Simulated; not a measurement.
## One structure, 3 elements: SiSe2, GeSe2, SnSe2

Plane-wave DFT with scalar-relativistic PAW potentials, cutoff 420 eV, Γ-centred meshes chosen by cell and gap, Gaussian smearing with energies taken to zero width. Every cell was relaxed (cell and atoms) in a run of its own, within the symmetry of its start. Functional: PBE.

All members share space group P-3m1 and the same sites; only the element on one set of sites changes (Si, Ge, Sn). Members needn't be the stable form of their composition. Energies over the elements, where given, are against the elements' standard states in the same functional (H₂, N₂, O₂ and halogens uncorrected, Hg as a solid). The first member:

Space group P-3m1 (No. 164). a = 3.509 Å, b = 3.509 Å, c = 7.112 Å, α = 90.00°, β = 90.00°, γ = 120.00°
```csv
atom,site,symmetry,x,y,z
Si,1a,-3m.,0.0000,0.0000,0.0000
Se,2d,3m.,0.6667,0.3333,0.7980
```

| compound | V (Å³/atom) | a (Å) | c (Å) | gap on mesh (eV) | energy over elements (eV/atom) |
| --- | --- | --- | --- | --- | --- |
| SiSe2 | 25.28 | 3.509 | 7.112 | 0.45 | -0.334 |
| SnSe2 | 30.17 | 3.872 | 6.971 | 0.70 | -0.342 |

Question: Predict the member with Ge.

Answer: V (Å³/atom) 26.16, a (Å) 3.629, c (Å) 6.882, gap on mesh (eV) 0.00, energy over elements (eV/atom) -0.129. Interpolating linearly in period between Si and Sn would give 27.72 Å³/atom (6.0 % too large), with -0.338 eV/atom over the elements. Over the whole series the volume grows at each step down the group; a gap opens only for Si, Sn (gaps under about 0.1 eV aren't resolved; a zero can be real, or an error of the semilocal functional, which closes small gaps); binding against the elements is strongest for Sn.

Each cell of GeSe2, SiSe2, SnSe2 holds layers, and where no dispersion correction was added their binding is poorly described.

Timing: 7 timed runs behind this (inputs of 2 to 3 atoms) took 1.4 to 80 s of wall time each (median 9.8 s), on one thread of various Intel Xeon processors (where recorded). Launch command of the longest: `dft run input.yaml --threads 1 --pin off --max-ram 2560MiB --backend cpu --events-out ev --progress --plain --runs-dir out`. Some hosts were shared with other jobs. The program was a development build.
